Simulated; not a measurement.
**AlNi2: a faulty run and its cure**

Intended: AlNi2, PBE, plane waves and PAW. The input:

```yaml
crystal:
  lattice:
    - [3.9740030242, 0.0, 0.0]
    - [-1.9870015121, 3.4415875737, 0.0]
    - [0.0, 0.0, 4.90425882]
  atoms:
    - { symbol: Al, position: [0.3333333333, 0.6666666667, 0.18987406] }
    - { symbol: Al, position: [0.6666666667, 0.3333333333, 0.81012594] }
    - { symbol: Ni, position: [0.3333333333, 0.6666666667, 0.68511004] }
    - { symbol: Ni, position: [0.6666666667, 0.3333333333, 0.31488996] }
    - { symbol: Ni, position: [0.0, 0.0, 0.5] }
    - { symbol: Ni, position: [0.0, 0.0, 0.0] }
basis:
  ecutwfc: 420
kpoints:
  mp_grid: { grid: [12, 12, 8] }
hamiltonian:
  xc: pbe
scf:
  occupations: { method: gaussian, width: 0.1 }
  n_extra_bands: 0
output:
  forces: true
  stress: true
  eigenvalues: true
```

Command:

```bash
dft run input.yaml --threads 1 --pin off --max-ram 2560MiB --backend cpu --events-out ev --progress --plain --runs-dir out
```

From the log:

```text
Error: inconsistent input (scf.n_extra_bands, scf.occupations.method): n_bands = 39 leaves no empty band above the 39 bands per channel that the deck's 78 electrons occupy, and the occupations search for the Fermi level (a smearing at a finite width, or tetrahedra): a level found among occupied bands alone can fill a metal as an insulator …
```

Question: What is the cause?
A. No empty bands beside a smearing
B. Spin-orbit coupling without non-collinear spin
C. Two atoms' positions swapped
D. A key that the program doesn't know
E. Plain mixing at a large step in a long cell

Answer: A. A smearing spreads electrons over states above the Fermi level, and these must be among the bands solved. The cure is more bands.

The change to the input:

```diff
 scf:
-  n_extra_bands: 0
```

The mended run converges, with a pressure of 7.18 GPa, a largest force of 0.059 eV/Å, no gap.

The mended run took 31 s on 1 thread of Intel(R) Xeon(R) Processor @ 2.70GHz, on a shared host, peak memory 0.56 GiB.